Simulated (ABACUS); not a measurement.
The system is SrGaSnH.

```xyz
4
Lattice="4.4829 0.0000 0.0000 -2.2414 3.8823 0.0000 0.0000 0.0000 5.1912" Properties=species:S:1:pos:R:3 pbc="T T T"
Sn    0.0000    2.5882    2.3469
Sr    0.0000    0.0000    0.0000
Ga    2.2415    1.2941    3.1178
H     2.2415    1.2941    4.8621
```

- Program: ABACUS 3.10.1
- Task: single point
- Functional: PBE
- Potentials or basis: PseudoDojo NC SR 0.4.1 PBE standard
- Cutoff: 1102 eV
- Density cutoff: 4408 eV
- Basis: plane waves
- k mesh: 7 × 7 × 5
- Occupations: fermi-dirac, width 0.05 eV
- Spin: no spin polarisation

On this cell: pressure 0.0 GPa; largest force 0.019 eV/Å; band gap on the k mesh 0.51 eV, indirect (least direct gap 0.67 eV).

The same run follows on a disturbed copy (atoms moved at random, drawn with an rms of 0.05 Å):

```
CELL_PARAMETERS angstrom
4.48290 0.00000 0.00000
-2.24145 3.88231 0.00000
0.00000 0.00000 5.19120
ATOMIC_POSITIONS crystal
Sn 0.33038 0.68411 0.45537
Sr 0.00016 0.99438 0.00449
Ga 0.65235 0.33091 0.59838
H 0.65986 0.34031 0.93270
```

Task: What does the disturbed cell give?

Result: The energy moves by +8.0 meV/atom; pressure 0.3 GPa; largest force 0.621 eV/Å; band gap on the k mesh 0.32 eV, indirect (least direct gap 0.51 eV).

Forces on the atoms (eV/Å):
```
Sn   0.031 -0.615 -0.080
Sr  -0.152  0.101 -0.055
Ga   0.099  0.533  0.055
H    0.022 -0.019  0.080
```

Stress tensor (GPa, compression positive):
```
-0.27  0.00 -0.01
 0.00  0.92  0.51
-0.01  0.51  0.13
```

Caveats: spin-orbit coupling is left out, which moves the levels of the heavy elements; an odd mesh through Γ misses points on the zone boundary, where band edges often lie.

Of two timed runs behind this (PBE single point; inputs of 4 atoms), the shorter took 27 s of wall time and the longer 80 s, on 4 MPI ranks of Intel Xeon Platinum 8488C (Sapphire Rapids). Launch command: `OMP_NUM_THREADS=1 mpirun -np 4 abacus > log`. The hosts were shared with other jobs.
